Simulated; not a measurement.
**Sn: equation of state**

How stiff is Sn, and at what volume does the pressure vanish? The cell is scaled evenly, atoms carried along, and solved with LAPW, PAW and all-electron datasets made for the crystal.

Method: DFT PBE, scalar-relativistic.

**1. The structure to begin with**

It takes space group I4_1/amd (No. 141, tetragonal). Conventional cell: a = 5.832 Å, b = 5.832 Å, c = 3.181 Å, α = 90.00°, β = 90.00°, γ = 90.00°. Around Sn (site symmetry -4m2) lie 6 Sn at 3.02 to 3.18 Å.

Coordinates:

```cif
data_structure
_symmetry_space_group_name_H-M 'P 1'
_symmetry_Int_Tables_number 1
_cell_length_a 4.4198
_cell_length_b 4.4198
_cell_length_c 4.4198
_cell_angle_alpha 97.442
_cell_angle_beta 97.442
_cell_angle_gamma 137.813
_cell_volume 54.10
loop_
_atom_site_label
_atom_site_type_symbol
_atom_site_fract_x
_atom_site_fract_y
_atom_site_fract_z
_atom_site_occupancy
Sn1 Sn 0.00000 0.00000 0.00000 1
Sn2 Sn 0.75000 0.25000 0.50000 1
```

The structure is an experimental refinement, used without relaxation.

Atoms are numbered in the order of the input: Sn1, Sn2.

**2. Volume × 0.9405, LAPW**

The input, input.yaml:

```yaml
crystal:
  lattice:
    - [-2.8568325061, 2.8568325061, 1.5584548677]
    - [2.8568325061, -2.8568325061, 1.5584548677]
    - [2.8568325061, 2.8568325061, -1.5584548677]
  atoms:
    - { symbol: Sn, position: [0.0, 0.0, 0.0] }
    - { symbol: Sn, position: [0.75, 0.25, 0.5] }
kpoints:
  mp_grid: { grid: [15, 15, 10] }
scf:
  occupations: { method: fermi_dirac, width: 0.05 }
hamiltonian:
  xc: pbe
  pseudopotentials: { kind: all_electron, lapw: { basis_error: 0.00025 } }
output:
  forces: true
  stress: true
  eigenvalues: true
```

**3. Volume × 0.9405, PAW**

input.yaml, as its differences from that of step 2:

```diff
@@ -14,3 +14,3 @@
   xc: pbe
-  pseudopotentials: { kind: all_electron, lapw: { basis_error: 0.00025 } }
+  pseudopotentials: { kind: paw }
 output:
@@ -19 +19,2 @@
   eigenvalues: true
+  efg: { contact_densities: true }
```

**4. Volume × 0.9405, crystal datasets**

input.yaml, as its differences from that of step 3:

```diff
@@ -14,3 +14,3 @@
   xc: pbe
-  pseudopotentials: { kind: paw }
+  pseudopotentials: { kind: all_electron, datasets: crystal }
 output:
```

**5. Volume × 0.98, LAPW**

The input, input.yaml:

```yaml
crystal:
  lattice:
    - [-2.8962799473, 2.8962799473, 1.579974175]
    - [2.8962799473, -2.8962799473, 1.579974175]
    - [2.8962799473, 2.8962799473, -1.579974175]
  atoms:
    - { symbol: Sn, position: [0.0, 0.0, 0.0] }
    - { symbol: Sn, position: [0.75, 0.25, 0.5] }
kpoints:
  mp_grid: { grid: [15, 15, 10] }
scf:
  occupations: { method: fermi_dirac, width: 0.05 }
hamiltonian:
  xc: pbe
  pseudopotentials: { kind: all_electron, lapw: { basis_error: 0.00025 } }
output:
  forces: true
  stress: true
  eigenvalues: true
```

**6. Volume × 0.98, PAW**

input.yaml, as its differences from that of step 5:

```diff
@@ -14,3 +14,3 @@
   xc: pbe
-  pseudopotentials: { kind: all_electron, lapw: { basis_error: 0.00025 } }
+  pseudopotentials: { kind: paw }
 output:
@@ -19 +19,2 @@
   eigenvalues: true
+  efg: { contact_densities: true }
```

**7. Volume × 1.02, LAPW**

The input, input.yaml:

```yaml
crystal:
  lattice:
    - [-2.9351608277, 2.9351608277, 1.601184413]
    - [2.9351608277, -2.9351608277, 1.601184413]
    - [2.9351608277, 2.9351608277, -1.601184413]
  atoms:
    - { symbol: Sn, position: [0.0, 0.0, 0.0] }
    - { symbol: Sn, position: [0.75, 0.25, 0.5] }
kpoints:
  mp_grid: { grid: [15, 15, 10] }
scf:
  occupations: { method: fermi_dirac, width: 0.05 }
hamiltonian:
  xc: pbe
  pseudopotentials: { kind: all_electron, lapw: { basis_error: 0.00025 } }
output:
  forces: true
  stress: true
  eigenvalues: true
```

**8. Volume × 1.02, PAW**

input.yaml, as its differences from that of step 7:

```diff
@@ -14,3 +14,3 @@
   xc: pbe
-  pseudopotentials: { kind: all_electron, lapw: { basis_error: 0.00025 } }
+  pseudopotentials: { kind: paw }
 output:
@@ -19 +19,2 @@
   eigenvalues: true
+  efg: { contact_densities: true }
```

**9. Volume × 1.06, LAPW**

The input, input.yaml:

```yaml
crystal:
  lattice:
    - [-2.9730380483, 2.9730380483, 1.621847136]
    - [2.9730380483, -2.9730380483, 1.621847136]
    - [2.9730380483, 2.9730380483, -1.621847136]
  atoms:
    - { symbol: Sn, position: [0.0, 0.0, 0.0] }
    - { symbol: Sn, position: [0.75, 0.25, 0.5] }
kpoints:
  mp_grid: { grid: [15, 15, 10] }
scf:
  occupations: { method: fermi_dirac, width: 0.05 }
hamiltonian:
  xc: pbe
  pseudopotentials: { kind: all_electron, lapw: { basis_error: 0.00025 } }
output:
  forces: true
  stress: true
  eigenvalues: true
```

**10. Volume × 1.06, PAW**

input.yaml, as its differences from that of step 9:

```diff
@@ -14,3 +14,3 @@
   xc: pbe
-  pseudopotentials: { kind: all_electron, lapw: { basis_error: 0.00025 } }
+  pseudopotentials: { kind: paw }
 output:
@@ -19 +19,2 @@
   eigenvalues: true
+  efg: { contact_densities: true }
```

**11. Volume × 1.06, crystal datasets**

input.yaml, as its differences from that of step 10:

```diff
@@ -14,3 +14,3 @@
   xc: pbe
-  pseudopotentials: { kind: paw }
+  pseudopotentials: { kind: all_electron, datasets: crystal }
 output:
```

(Steps that only read results are left out.)

What does the calculation give? Wanted: equilibrium volume; bulk modulus (for each run or level that gives them).

**Answer**, as computed:

| quantity | value |
| --- | --- |
| equilibrium volume (LAPW) | 28.439 Å³/atom |
| bulk modulus (LAPW) | 47 GPa |
| its pressure derivative (LAPW) | 4.8 |
| equilibrium volume (PAW) | 28.439 Å³/atom |
| bulk modulus (PAW) | 47 GPa |
| its pressure derivative (PAW) | 4.8 |

What this shows: A third-order Birch-Murnaghan fit to the LAPW pressures puts zero pressure at 28.44 Å³/atom, +5.1 % from the given cell, with a bulk modulus of 47 GPa. Shape and positions are held, so a fully relaxed modulus can be lower. PAW's volume lies less than 0.01 % and its modulus less than 0.1 % from LAPW's. No thermal or zero-point expansion is included. The k mesh doesn't keep the crystal's whole symmetry, which leaves small spurious terms.

**Sources of the measured values.**

White tin ($\beta$-Sn): measured values

Q: Which phase is meant, and what are its cell and bond lengths?
A: The phase is metallic white tin, tetragonal $I4_1/amd$, which survives metastably at low temperature, where grey tin is stable. Rietveld refinement of the tin in a ball-milled Si-Ni-Sn-Al composite gives $a = 5.8303 \pm 0.0002$ Å and $c = 3.1822 \pm 0.0001$ Å [7, 8]. Scanning 3DXRD on a whisker from a tin coating on copper gives smaller averages, 5.812 and 3.170 Å, which the source warns may not be stress-free [9]; the composite agrees better with the usual 5.83 and 3.18 Å. EXAFS on bulk tin at room temperature finds four neighbours at 3.02 Å and two at 3.18 Å [10]. Thermal expansion up to room temperature lengthens the cell by some tenths of a per cent over a static one, more along $c$ than along $a$.

Q: At what temperature does it become superconducting?
A: Resistance falls sharply to zero at 3.8 K in a film grown by molecular beam epitaxy on an InAlSb buffer [1]. Magnetometry on a $^{119}$Sn foil gives $3.85 \pm 0.05$ K [2]. Both lie slightly above the usual bulk value of 3.7 K.

Q: What is the $^{119}$Sn isomer shift?
A: At room temperature, relative to BaSnO$_3$, it is $2.56 \pm 0.01$ mm/s for $\beta$-Sn in a decomposed Sr-Sn-O sample [3] and $2.56 \pm 0.02$ mm/s for bulk metal [5]. A 30 nm polycrystalline film on SiO$_2$/Si gives $2.64 \pm 0.01$ mm/s relative to SnO$_2$ [4]. The two oxides have nearly the same zero, so the choice of reference does not explain the difference. A value quoted from earlier work is 2.60 mm/s at 4.2 K [3].

Q: How does the Knight shift respond to pressure?
A: NMR on high-purity powder gives the perpendicular component for $^{119}$Sn minus the $^{63}$Cu shift of copper metal. At 4.2 K this difference falls from 0.439% at ambient pressure to 0.342% at 9.33 GPa; at room temperature it falls from 0.463% to 0.363% at 8.89 GPa [11]. The copper shift must be added to obtain that of tin itself.

Q: What is known of its vibrations and its reaction with lithium?
A: The film on InAlSb shows a Raman peak at 125 cm$^{-1}$, assigned to the optical phonon of $\beta$-Sn [1]. In lithium cells at room temperature, the plateau assigned to Li$_2$Sn$_5$ formation lies at 0.64 V against Li/Li$^+$ [6]. Being measured under current during lithiation, it lies below the equilibrium voltage.

Sources

[1] "Controlling structural phases of Sn through lattice engineering" (2024, arXiv:2407.17609)
[2] "The influence of phonon softening on the superconducting critical temperature of Sn nanostructures" (2020, doi:10.1038/s41598-020-62617-4)
[3] "Negative ionic states of tin in the oxide superconductor Sr$_{3-x}$SnO revealed by M\"{o}ssbauer spectroscopy" (2019, arXiv:1911.12934)
[4] "Structural and electronic properties of the pure and stable elemental 3D topological Dirac semimetal $\alpha$-Sn" (2019, arXiv:1912.01470)
[5] "Role of Structure and Composition on the Performances of P-Type Tin Oxide Thin-Film Transistors Processed at Low-Temperatures" (2019, doi:10.3390/nano9030320)
[6] "Structural and Electrochemical Properties of Type VIII Ba8Ga16−δSn30+δ Clathrate (δ ≈ 1) during Lithiation" (2021, doi:10.1021/acsami.1c07240)
[7] "Role of silicon and carbon on the structural and electrochemical properties of Si-Ni$_{3.4}$Sn$_4$-Al-C anodes for Li-ion batteries" (2020, arXiv:2006.12552)
[8] "Impact of Surface Chemistry of Silicon Nanoparticles on the Structural and Electrochemical Properties of Si/Ni3.4Sn4 Com-posite Anode for Li-Ion Batteries" (2021, arXiv:2101.01560)
[9] "Scanning 3DXRD Measurement of Grain Growth, Stress, and Formation of Cu6Sn5 around a Tin Whisker during Heat Treatment" (2019, doi:10.3390/ma12030446)
[10] "Metallic tin quantum sheets confined in graphene toward high-efficiency carbon dioxide electroreduction" (2016, doi:10.1038/ncomms12697)
[11] "Space efficient opposed-anvil high-pressure cell and its application to optical and NMR measurements up to 9 GPa" (2009, arXiv:0910.1767)

Run times: 13 timed runs behind this (inputs of 2 atoms) needed 14 to 99 s of wall time each (median 44 s), on one thread (processor not recorded). The program was a development build.
